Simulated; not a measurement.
Crystal: CaFe2As2.

```xyz
5
Lattice="0.0000 2.7476 5.9012 2.7440 0.0000 5.9012 2.7440 2.7476 0.0000" Properties=species:S:1:pos:R:3 pbc="T T T"
As    2.7440    2.7476    1.4607
As    2.7440    2.7476   10.3417
Fe    4.1160    4.1214    8.8518
Fe    1.3720    1.3738    2.9506
Ca    2.7440    2.7476    5.9012
```

The cell is a database's computed one.

Alike in all runs: program unnamed; functional PBEsol; potentials or basis built-in PAW; cutoff 420 eV (not typed: the program's choice for these potentials); k mesh 6 × 6 × 6; occupations fermi-dirac, width 0.05 eV.

The same cell was started in several ways:

```csv
start,free energy over the lowest (meV/atom),net moment (μB),site or absolute moments (μB),gap
"collinear spin, ferromagnetic start of up to 3.75 μB; fixed moment 7.5",199.4,7.50,As +0.19; Fe +3.07; Ca +0.14,-
"collinear spin, ferromagnetic start of up to 1.5 μB; fixed moment 3",22.4,3.00,As -0.05; Fe +1.54; Ca +0.01,-
"collinear spin, ferromagnetic start of up to 3 μB; fixed moment 6",23.8,6.00,As +0.05; Fe +2.71; Ca +0.08,-
"collinear spin, ferromagnetic start of up to 6 μB; fixed moment 12",2031.4,12.00,As +0.52; Fe +3.80; Ca +0.58,-
"collinear spin, program default start; fixed moment 0",57.9,0.00,-,-
"collinear spin, ferromagnetic start of up to 2.25 μB; fixed moment 4.5",0.0,4.50,As -0.04; Fe +2.22; Ca +0.03,-
"collinear spin, ferromagnetic start of up to 4.5 μB; fixed moment 9",603.4,9.00,As +0.31; Fe +3.33; Ca +0.31,-
"collinear spin, ferromagnetic start of up to 0.75 μB; fixed moment 1.5",35.7,1.50,As -0.05; Fe +0.81; Ca -0.00,-
```

All polarised runs hold their moment fixed, so the table maps the energy against it. A still lower state may exist.

Caveats: the total moment is fixed, so each spin has its own Fermi level; forces of over 1 eV/Å show positions far from the minimum, so gaps and moduli don't describe the material at rest (some runs).

Timing: 8 timed runs behind this (PBEsol single point; inputs of 5 atoms) took 8.3 to 22 s of wall time each (median 15 s), on 2 threads of Intel Xeon Platinum 8375C (Ice Lake). Launch command: `dft run input.yaml --threads 2 --pin off --max-ram 5632MiB --backend cpu --events-out ev --progress --plain --runs-dir out`. The hosts were shared with other jobs. The program was a development build.
